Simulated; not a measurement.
# CsAu (P1): convergence with basis error

Aim: find how far basis error must go before the results for CsAu settle, at PBE. This setting moves, with any that are tied to it; all else stays.

Everything below comes from runs of the program. Logs are shortened: lines on timing, memory, paths and dates and some standing lists are left out, and cuts for length are marked.

### 1 The cell of the first run

The typed cell holds 2 atoms: a = 4.258 Å, b = 4.258 Å, c = 4.258 Å, α = 90.00°, β = 90.00°, γ = 90.00°.

The cell isn't the ideal one: atoms moved at random, drawn with an rms of 0.1 Å.

### 2 With basis error 0.03 eV/atom

File input.yaml:

```yaml
crystal:
  lattice:
    - [4.258, 0.0, 0.0]
    - [0.0, 4.258, 0.0]
    - [0.0, 0.0, 4.258]
  atoms:
    - { symbol: Au, position: [-0.002476, -0.010085, 0.002525] }
    - { symbol: Cs, position: [0.485214, 0.506133, 0.504271] }
kpoints:
  mp_grid: { grid: [4, 4, 4] }
scf:
  occupations: { method: fermi_dirac, width: 0.05 }
hamiltonian:
  xc: pbe
  pseudopotentials: { kind: all_electron, lapw: { basis_error: 0.03 } }
output:
  forces: true
  stress: true
  eigenvalues: true
```

Potentials or basis: all-electron LAPW, scalar-relativistic.

Command:

```bash
$ dft run input.yaml --threads 1 --pin off --max-ram 3072MiB --backend cpu --events-out ev --progress --plain --runs-dir out
```

The log of the run:

```text
Warning: RAYON_NUM_THREADS=1 ignored (pool sized by the plan → 1); use --threads N
LAPW: plane waves up to 4.630 Å⁻¹, error target 3.0e-2 eV per atom; small_component_spin mean_spin; Cs in spheres of 1.703 Å, 25 of its electrons in bands, Dirac shells []; Au in spheres of 1.911 Å, 33 of its electrons in bands, Dirac shells [] (how accurate: hamiltonian.pseudopotentials.lapw.basis_error, Limitations)
Engine: dft, aarch64-unknown-linux-gnu
Pseudopotentials: kind: all_electron
Pseudopotential: Au, LAPW, valence charge 33, lapw/all_electron/scalar/gaussian/Au, Koelling and Harmon's equation, gaussian nucleus
Pseudopotential: Cs, LAPW, valence charge 25, lapw/all_electron/scalar/gaussian/Cs, Koelling and Harmon's equation, gaussian nucleus
Functional definition: PBE
  parameter kappa = 0.804
  parameter beta = 0.06672455060314922
  exchange = pbe_x(kappa = kappa, mu = beta*pi^2/3)
  correlation = pbe_c(beta = beta)
Crystal: 2 atoms, lattice volume = 77.200 Å³
Basis set: ecut = 81.66524382969506 eV, 123 PW (Γ), exchange–correlation at level 2
Bands: 35, of which v1, the nominal top of the filled ones, is band 29 counted from 1 (28 counted from 0)
Symmetry: 1 space group operations
Space group: P1 (ITA 1), of the structure as read, at distance tolerance 4.3e-5 Å
k-points: 36 of 64 (time reversal used)
Non-local potential: Au, projectors of the file, none
Non-local potential: Cs, projectors of the file, none
Initial density: superposition of atomic densities (chi_scale 0.1, normalization cell, long waves kept (reshape's long-wave potential 0.00 eV rms))
Initial wavefunctions: plane waves of lowest kinetic energy (no species holds an atomic orbital)
Functional: x = pbe(κ = 0.804, μ = 0.2195149727645171), c = pbe(β = 0.06672455060314922)
iter 1 solved again at ethr=1.96e-4 eV; its pass at ethr=1.00e-1 eV (dr2=1.14e-1 eV) is discarded
SCF iter   1: F=—  HF=-729111.111077 eV  |F-HF|=—  |Δ(HF+E_count)|=         —  Δρ=6.63e-3  dr2=1.13e-1  ethr=1.96e-4  ⟨swp⟩=3.0  Hψ=7756  notcnv=0
preconditioner: auto → Resta (q_TF=auto, 2.601 Å⁻¹)  ε∞=4.8  [insulator: Δε(μ)=1.001 eV  Ē_g=9.197 eV  σ=0.050 eV  W_gap=1.00  n_scr=26 (ndim 8)  ℏωp=17.9 eV  f_vac=0.156  D(μ)=0.00/eV (n_scr^D=0)  ε∞_Penn≈4.8]
SCF iter   2: F=—  HF=-729111.071271 eV  |F-HF|=—  |Δ(HF+E_count)|=   3.98e-2  Δρ=6.18e-3  dr2=9.91e-2  ethr=1.95e-4  ⟨swp⟩=2.0  Hψ=4280  notcnv=0
SCF iter   3: F=—  HF=-729111.035632 eV  |F-HF|=—  |Δ(HF+E_count)|=   3.56e-2  Δρ=3.84e-3  dr2=4.04e-2  ethr=1.71e-4  ⟨swp⟩=2.0  Hψ=3983  notcnv=0
SCF iter   4: F=—  HF=-729111.030039 eV  |F-HF|=—  |Δ(HF+E_count)|=   5.59e-3  Δρ=2.08e-3  dr2=1.25e-2  ethr=6.97e-5  ⟨swp⟩=2.0  Hψ=3992  notcnv=0
iter 5 solved again at ethr=1.20e-6 eV; its pass at ethr=2.16e-5 eV (dr2=6.97e-4 eV) is discarded
SCF iter   5: F=—  HF=-729111.032693 eV  |F-HF|=—  |Δ(HF+E_count)|=   2.65e-3  Δρ=5.16e-4  dr2=6.97e-4  ethr=1.20e-6  ⟨swp⟩=2.0  Hψ=6708  notcnv=0
SCF iter   6: F=—  HF=-729111.032318 eV  |F-HF|=—  |Δ(HF+E_count)|=   3.75e-4  Δρ=1.54e-4  dr2=2.27e-5  ethr=1.20e-6  ⟨swp⟩=2.0  Hψ=4069  notcnv=0
SCF iter   7: F=—  HF=-729111.032325 eV  |F-HF|=—  |Δ(HF+E_count)|=   6.87e-6  Δρ=5.68e-5  dr2=3.19e-6  ethr=3.91e-8  ⟨swp⟩=3.0  Hψ=4176  notcnv=0
SCF iter   8: F=—  HF=-729111.032329 eV  |F-HF|=—  |Δ(HF+E_count)|=   3.74e-6  Δρ=1.78e-5  dr2=2.89e-7  ethr=5.51e-9  ⟨swp⟩=3.0  Hψ=4264  notcnv=0
SCF iter   9: F=-729111.032329 eV  HF=-729111.032329 eV  |F-HF|=5.54e-8  |Δ(HF+E_count)|=   3.02e-7  Δρ=5.99e-6  dr2=4.43e-8  ethr=4.97e-10  ⟨swp⟩=3.0  Hψ=4299  notcnv=0
SCF 1 converged in 9 iterations: F = -729111.032329 eV  dr2 = 4.43e-8
the search or the solves at the SCF's close seem to have found levels that the self-consistency loop had missed (the run counts 1). By its estimate they hold under 1e-12 electrons; where the run keeps them, the occupations were computed again with them
SCF converged after 9 iterations
Free energy (F): -729111.032329 eV
Harris-Foulkes:  -729111.032329 eV  (|F-HF|=5.54e-8)
Internal energy: -729111.032326 eV  (E = F + TS)
E sigma→0 (E₀):  -729111.032327 eV
Entropy (-TS):   -0.000003 eV (-0.002 meV/atom)
Fermi energy:    10.221785 eV
--- Per-component energies (eV) ---
  E_band       = -2780.887158
  E_kinetic    = 814774.560036
  E_xc         = -15155.879681
  E_electrostatic = -1528729.712681  (all electrons and nuclei)
  E_smearing   = -0.000003  (= −TS)
  E_closure    = 0.000000  (closes the sum)
  E_atoms      = -729106.376445  (free atoms, spherical and without spin; not in F)
  Σ components = -729111.032329   (vs F -729111.032329, Δ=0.00e0)
  Basis errors (estimates in eV, not in F): energy 8.6e-3 per atom: plane waves 8.5e-3 (4.5e-3 summed), levels above the bands 3.4e-66, relativity 2.7e-6, radial functions 1.4e-4, core shells 1.1e-5; eigenvalues (radial functions only) 2.0e-3; not estimated: angular momenta, meshes, grids; target (lapw.basis_error) 3.0e-2; muffin-tin radii Cs 1.703 Å, Au 1.911 Å
--- Forces (eV/Å), atoms counted from 1 ---
  atom   1  Au    -0.04625210     0.06072466     0.00659825
  atom   2  Cs     0.04625276    -0.06072659    -0.00659887
  max |Σ_I F_I| component: 1.93e-6 eV/Å
--- Stress (GPa, compression-positive) ---
        1.121119      -0.027888      -0.002998
       -0.027888       1.116286       0.003907
       -0.002998       0.003907       1.127651
  P = ⅓ Tr σ = 1.1217 GPa (11.217 kbar)
--- Band table (eV; the first three rows and the last of 36) ---
  k-point 0: bands = ["-145.5657", "-145.5656", "-145.5656", "-93.7660", "-66.8293", "-66.8293", "-66.8293", "-66.8292", "-66.8292", "-66.8291", "-66.8291", "-59.0914", "-59.0914", "-59.0886", "-59.0885", "-59.0885", "-45.2204", "-45.2203", "-45.2199", "-11.7205", "1.7141", "1.7155", "1.7159", "6.7407", "7.2569", "7.2595", "7.6673", "7.6690", "7.6698", "13.7887", "13.8031", "16.2520", "16.2609", "16.2772", "17.9852"]
  k-point 1: bands = ["-145.5657", "-145.5656", "-145.5656", "-93.7660", "-66.8293", "-66.8293", "-66.8293", "-66.8292", "-66.8292", "-66.8291", "-66.8291", "-59.0914", "-59.0914", "-59.0886", "-59.0885", "-59.0885", "-45.2207", "-45.2202", "-45.2199", "-11.6935", "1.2653", "1.7385", "1.7404", "7.3056", "7.4305", "7.5809", "7.6720", "7.6756", "7.6887", "12.7680", "13.7846", "14.9922", "15.0085", "16.0449", "17.9080"]
  k-point 2: bands = ["-145.5657", "-145.5656", "-145.5656", "-93.7660", "-66.8293", "-66.8293", "-66.8293", "-66.8292", "-66.8292", "-66.8291", "-66.8291", "-59.0914", "-59.0913", "-59.0885", "-59.0885", "-59.0885", "-45.2209", "-45.2202", "-45.2199", "-11.6661", "0.8859", "1.7631", "1.7652", "7.3537", "7.6386", "7.6856", "7.6890", "7.6992", "8.8815", "10.7408", "13.7901", "14.2442", "14.2502", "17.8351", "18.6444"]
  k-point 35: bands = ["-145.5657", "-145.5656", "-145.5656", "-93.7660", "-66.8293", "-66.8293", "-66.8293", "-66.8292", "-66.8292", "-66.8291", "-66.8291", "-59.0914", "-59.0914", "-59.0887", "-59.0886", "-59.0886", "-45.2208", "-45.2206", "-45.2203", "-11.5691", "1.1874", "1.1882", "1.1889", "7.6893", "7.6899", "7.6902", "7.9005", "7.9011", "9.7570", "11.3413", "11.3448", "11.3580", "18.8036", "18.8143", "18.8266"]
```

Wall time 11 s (1 thread of Arm Neoverse V1, shared host); peak memory 0.23 GiB.

Results:

```yaml
Free_energy: -729111.0323 eV
Pressure: 1.1 GPa
Largest_force: 0.077 eV/Å
Band_gap_on_the_k_mesh: 0.98 eV, indirect (least direct gap 1.58 eV)
```

### 3 With basis error 0.01 eV/atom

input.yaml, as its differences from that of step 2:

```diff
@@ -14,3 +14,3 @@
   xc: pbe
-  pseudopotentials: { kind: all_electron, lapw: { basis_error: 0.03 } }
+  pseudopotentials: { kind: all_electron, lapw: { basis_error: 0.01 } }
 output:
```

Potentials or basis: all-electron LAPW, scalar-relativistic.

Command:

```bash
$ dft run input.yaml --threads 1 --pin off --max-ram 3072MiB --backend cpu --events-out ev --progress --plain --runs-dir out
```

Run time: 13 s. Hardware: 1 thread of Arm Neoverse V1, shared host; peak memory 0.25 GiB.

Results:

* Free energy: -729111.0414 eV
* Pressure: 1.1 GPa
* Largest force: 0.077 eV/Å
* Band gap on the k mesh: 0.98 eV, indirect (least direct gap 1.58 eV)

### 4 With basis error 0.003 eV/atom

input.yaml, as its differences from that of step 3:

```diff
@@ -14,3 +14,3 @@
   xc: pbe
-  pseudopotentials: { kind: all_electron, lapw: { basis_error: 0.01 } }
+  pseudopotentials: { kind: all_electron, lapw: { basis_error: 0.003 } }
 output:
```

Command:

```bash
$ dft run input.yaml --threads 1 --pin off --max-ram 3072MiB --backend cpu --events-out ev --progress --plain --runs-dir out
```

Wall time 16 s (1 thread of Arm Neoverse V1, shared host); peak memory 0.27 GiB.

What came out:

```yaml
Free_energy: -729111.0443 eV
Pressure: 1.1 GPa
Largest_force: 0.077 eV/Å
Band_gap_on_the_k_mesh: 0.98 eV, indirect (least direct gap 1.58 eV)
```

### 5 With basis error 0.001 eV/atom

input.yaml, as its differences from that of step 4:

```diff
@@ -14,3 +14,3 @@
   xc: pbe
-  pseudopotentials: { kind: all_electron, lapw: { basis_error: 0.003 } }
+  pseudopotentials: { kind: all_electron, lapw: { basis_error: 0.001 } }
 output:
```

Command:

```bash
$ dft run input.yaml --threads 1 --pin off --max-ram 3072MiB --backend cpu --events-out ev --progress --plain --runs-dir out
```

Run time: 19 s. Hardware: 1 thread of Arm Neoverse V1, shared host; peak memory 0.29 GiB.

What came out:

```yaml
Free_energy: -729111.0453 eV
Pressure: 1.1 GPa
Largest_force: 0.077 eV/Å
Band_gap_on_the_k_mesh: 0.98 eV, indirect (least direct gap 1.58 eV)
```

### 6 With basis error 0.0003 eV/atom

input.yaml, as its differences from that of step 5:

```diff
@@ -14,3 +14,3 @@
   xc: pbe
-  pseudopotentials: { kind: all_electron, lapw: { basis_error: 0.001 } }
+  pseudopotentials: { kind: all_electron, lapw: { basis_error: 0.0003 } }
 output:
```

Potentials or basis: all-electron LAPW, scalar-relativistic.

Command:

```bash
$ dft run input.yaml --threads 1 --pin off --max-ram 3072MiB --backend cpu --events-out ev --progress --plain --runs-dir out
```

It took 26 s on 1 thread of Arm Neoverse V1, shared host; peak memory 0.32 GiB.

The run converged. Its results:

```yaml
Free_energy: -729111.0456 eV
Pressure: 1.1 GPa
Largest_force: 0.077 eV/Å
Band_gap_on_the_k_mesh: 0.98 eV, indirect (least direct gap 1.58 eV)
```

### 7 With basis error 0.0001 eV/atom

input.yaml, as its differences from that of step 6:

```diff
@@ -14,3 +14,3 @@
   xc: pbe
-  pseudopotentials: { kind: all_electron, lapw: { basis_error: 0.0003 } }
+  pseudopotentials: { kind: all_electron, lapw: { basis_error: 0.0001 } }
 output:
```

Command:

```bash
$ dft run input.yaml --threads 1 --pin off --max-ram 3072MiB --backend cpu --events-out ev --progress --plain --runs-dir out
```

Wall time 30 s (1 thread of Arm Neoverse V1, shared host); peak memory 0.34 GiB.

It converged, with:

| Property | Result |
| --- | --- |
| Free energy | -729111.0457 eV |
| Pressure | 1.1 GPa |
| Largest force | 0.077 eV/Å |
| Band gap on the k mesh | 0.98 eV, indirect (least direct gap 1.58 eV) |

### 8 The series at a glance

| basis error | energy less the tightest run, at zero smearing (meV/atom) | SCF cycles | CPU time (s) | peak memory (GiB) |
| --- | --- | --- | --- | --- |
| 0.03 eV/atom | 6.67 | 9 | 11 | 0.23 |
| 0.01 eV/atom | 2.12 | 9 | 13 | 0.25 |
| 0.003 eV/atom | 0.67 | 9 | 16 | 0.27 |
| 0.001 eV/atom | 0.20 | 9 | 19 | 0.29 |
| 0.0003 eV/atom | 0.04 | 9 | 26 | 0.32 |
| 0.0001 eV/atom | 0.00 | 9 | 30 | 0.34 |

Against the tightest run, the energy stays within 1 meV/atom from 0.003 eV/atom on. The tightest run that finished is the yardstick and may itself not be fully converged.

Caveats: spin-orbit coupling is left out, which moves the levels of the heavy elements.
